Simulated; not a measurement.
This session for a relaxation of cell and ions of Nb2N, space group P-3m1 with the program, Python API holds a mistake.

The cells in order, each with its output:

In [1]:
```python
import dft as az
from ase import Atoms
from ase.io import write
import numpy as np
```

In [2]:
```python
def edges_and_angles(cell):
    cell = np.asarray(cell)
    a, b, c = np.linalg.norm(cell, axis=1)
    cosines = cell[1] @ cell[2] / (b * c), cell[0] @ cell[2] / (a * c), cell[0] @ cell[1] / (a * b)
    return (a, b, c, *np.degrees(np.arccos(cosines)))
```

In [3]:
```python
lattice = az.Lattice.of(
    (3.15742, 0.0, 0.0),
    (-1.57871, 2.734406, 0.0),
    (0.0, 0.0, 4.856693),
)
sites = [
    ("Nb", (2 / 3, 1 / 3, 0.25242)),
    ("Nb", (1 / 3, 2 / 3, 0.74758)),
    ("N", (0.0, 0.0, 0.5)),
]
nb2n = az.Crystal(lattice=lattice)
for symbol, position in sites:
    nb2n = nb2n.atom(symbol, position)

nb2n.resolved().sites[-1]
```
Out [3]:
```text
Site(symbol='N', position=(0.0, 0.0, 0.5), moment=None, axis=None, held=None, saved=None)
```

In [4]:
```python
base = (
    nb2n.calculation()
    .functional("r2scan")
    .scf(tolerance=1e-07)
    .basis(41 * az.Ry)
    .kpoints(mesh=(8, 8, 5))
    .occupations("cold", width=0.1)
    .relax(force_tolerance=1e-09, max_steps=30, cell=True)
)
steps = []


def collect(event):
    if event["event"] == "relax_step":
        steps.append(event["data"])


done = base.session().plan().execute(on_event=collect)
report = done.report
```
```text
DeckWarning: relax.cell: scf.convergence.dr2_threshold = 1e-7 eV (the SCF's general default) is looser than the 3e-10 eV advised for a relaxation that steers and ends on the stress (1e-10 eV for each atom of the cell: 3). What an SCF threshold leaves in a stress goes as its square root, and in the free energy as the threshold itself, and one threshold admits the most on a small cell: of the crystals measured, under no hybrid functional and no lock of the moments, on runs that ended without the residual-converged pass, on stresses that held no estimate of that error, the worst erred by over 100 MPa in a component at 1e-7 eV an atom and by under 5 at 1e-10. Set scf.convergence.dr2_threshold to 3e-10 eV or tighter. The threshold is an SCF's pass mark: one that does not reach it within its budget of iterations ends unconverged, or closes short of it on a stop that the run arms, and scf.convergence.dr2_threshold's page says what that costs each kind of run
Traceback (most recent call last):
  File "<cell 4>", line 18, in <module>
    done = base.session().plan().execute(on_event=collect)
  ...
dft.NonConvergedError: variable-cell relaxation did not converge after 30 steps: max|allowed force component| = 1.13e-6 eV/Å (threshold 1.0e-9), largest principal stress residual = 5.24e-6 GPa on the free part of the cell (threshold 5.0e-2). Raise `relax.max_steps` over both its present limit and 30, loosen the thresholds, or start from a cell closer to the target (`relax.cell.p_target` or `relax.cell.sigma_target`). Where this run's directory can be resumed (`checkpoint.write`), a resume goes on for up to `relax.max_steps` more
The last result that the run could keep is in <dir> where next_state_free_energy_ev on a file's second line is a number, the run has left its state, where lower_state_in_no_save there is true it has gone on to a lower one that no save has, where lower_state_not_kept there is true it has shown a lower one that it does not keep, where withdrawn there is true it has taken that telling back, where relaxation_convergence_pending there is true the relaxation had not been seen to end on it, where checkpoint_pending there is true a resume need not go on from it, and where ended_on there is non_converged, with further_exchange_loops ahead (goes_on_to, as later_telling there has it, where it stands), the run gives no result, that one neither; one whose goes_on_to is unconverged_end is of a structure not shown to be relaxed.
```

Find the fault and give the corrected session.

The fault: force tolerance out of reach. The correction:

```diff
--- before
+++ after
@@
     .occupations("cold", width=0.1)
-    .relax(force_tolerance=1e-09, max_steps=30, cell=True)
+    .relax(force_tolerance=0.05, max_steps=30, cell=True)
 )
```

Notebook, run cell by cell (the value of a cell's last expression is shown):

(earlier cells as before)

```python
base = (
    nb2n.calculation()
    .functional("r2scan")
    .scf(tolerance=1e-07)
    .basis(41 * az.Ry)
    .kpoints(mesh=(8, 8, 5))
    .occupations("cold", width=0.1)
    .relax(force_tolerance=0.05, max_steps=30, cell=True)
)
steps = []


def collect(event):
    if event["event"] == "relax_step":
        steps.append(event["data"])


done = base.session().plan().execute(on_event=collect)
report = done.report
```

    DeckWarning: relax.cell: scf.convergence.dr2_threshold = 1e-7 eV (the SCF's general default) is looser than the 3e-10 eV advised for a relaxation that steers and ends on the stress (1e-10 eV for each atom of the cell: 3). What an SCF threshold leaves in a stress goes as its square root, and in the free energy as the threshold itself, and one threshold admits the most on a small cell: of the [...]

```python
report["n_iterations"], report["closed_by"]
```

    (2, 'deck_thresholds')

```python
report["kpoints_frac"][:4]
```

    [[0.0, 0.0, 0.0], [0.0, 0.0, 0.2], [0.0, 0.0, 0.4], [0.0, 0.125, 0.0]]

```python
sorted(key for key in report if key.endswith("_ev"))
```

    ['energy_sigma0_ev', 'entropy_ts_ev', 'fermi_energy_ev', 'free_energy_ev', 'gap_by_band_count_ev',
     'harris_foulkes_ev', 'internal_energy_ev', 'lagrangian_above_aufbau_ev', 'lagrangian_ev',
     'lagrangian_sigma0_ev']

```python
for s in steps:
    flag = "" if s["accepted"] else "  (rejected)"
    print("step %2d  E = %.5f eV  Fmax = %.4f eV/A%s" % (s["step"], s["lagrangian_ev"], s["allowed_force_max_ev_ang"], flag))
```

    step  1  E = -9514.82413 eV  Fmax = 0.1840 eV/A
    step  2  E = -9514.75491 eV  Fmax = 0.7413 eV/A  (rejected)
    step  3  E = -9514.83795 eV  Fmax = 0.1478 eV/A
    step  4  E = -9514.83900 eV  Fmax = 0.0104 eV/A
    step  5  E = -9514.83905 eV  Fmax = 0.0001 eV/A
    step  6  E = -9514.83854 eV  Fmax = 0.0000 eV/A

```python
first, last = steps[0], steps[-1]
symbols = [site.symbol for site in done.lattice.sites]
print(f"energy gained {first['lagrangian_ev'] - last['lagrangian_ev']:.4f} eV in {len(steps) - 1} steps")
for label, vectors in (("before", first["cell_ang"]), ("after", done.lattice.cell_ang)):
    print(label, "a b c (A) {:.4f} {:.4f} {:.4f}  angles {:.2f} {:.2f} {:.2f}".format(*edges_and_angles(vectors)), f" V = {abs(np.linalg.det(vectors)):.3f} A^3")
print("final stress (GPa):", np.round(np.diag(report["stress_gpa"]), 3) + 0.0)
```

    energy gained 0.0144 eV in 5 steps
    before a b c (A) 3.1574 3.1574 4.8567  angles 90.00 90.00 120.00  V = 41.931 A^3
    after a b c (A) 3.1302 3.1302 4.8439  angles 90.00 90.00 120.00  V = 41.101 A^3
    final stress (GPa): [ 0.     0.    -0.004]

```python
moved = np.linalg.norm(np.array(last["positions_ang"]) - np.array(first["positions_ang"]), axis=1)
print("displacement by atom (A):", " ".join(f"{s}:{d:.3f}" for s, d in zip(symbols, moved)))
```

    displacement by atom (A): Nb:0.016 Nb:0.019 N:0.006

```python
relaxed = Atoms(symbols, positions=[site.position_ang for site in done.lattice.sites], cell=done.lattice.cell_ang, pbc=True)
write("relaxed.extxyz", relaxed, format="extxyz")
```

```python
print(f"free energy      {report['free_energy_ev']:.5f} eV")
print(f"per atom         {report['free_energy_ev'] / len(done.lattice.sites):.5f} eV")
print(f"SCF iterations   {report['n_iterations']}  (converged: {report['converged']})")
```

    free energy      -9514.83854 eV
    per atom         -3171.61285 eV
    SCF iterations   2  (converged: True)

`relaxed.extxyz`, as written:
```text
3
Lattice="3.130151656066071 0.0 1.8962239071322337e-33 -1.5650758280330355 2.7107908518511485 1.4772587415820414e-33 2.91674128213079e-33 4.666786051409264e-33 4.843885651690507" Properties=species:S:1:pos:R:3 pbc="T T T"
Nb       1.56507583       0.90359695       1.22321704
Nb       0.00000000       1.80719390       3.62066862
N        0.00000000       0.00000000       2.42194283
```

Notes:
- Absolute energies stand on the zero of these potentials, so only differences at equal settings mean something.
- No spin polarisation was allowed.
- The negative TS is no error: cold and Methfessel-Paxton smearing have a generalised entropy.
- The mesh is modest for a metal, so energies can be off by several to tens of meV an atom and pressures by half a GPa or more; differences at equal mesh fare better.
- Energies along a relaxation are free energies. Rows at an unchanged volume are solved on a plane-wave basis chosen afresh for that cell, so the energy jumps there and such rows are no steps of the walk.
- A gap by band count of zero or less means overlapping bands, a metal, and at an odd count of electrons it is no gap at all.
- This cell is a computed structure, which may not be the phase found in nature.
- Levels are Kohn-Sham eigenvalues on this mesh, without spin-orbit coupling.
- Warnings are shown shortened and without file and line.
- Wall time of the script: 16 s on 1 thread of Intel(R) Xeon(R) 6975P-C (Granite Rapids), with other jobs on the host, peak memory 0.61 GiB.

(Lines on the test bed's own set-up are left out of the output.)
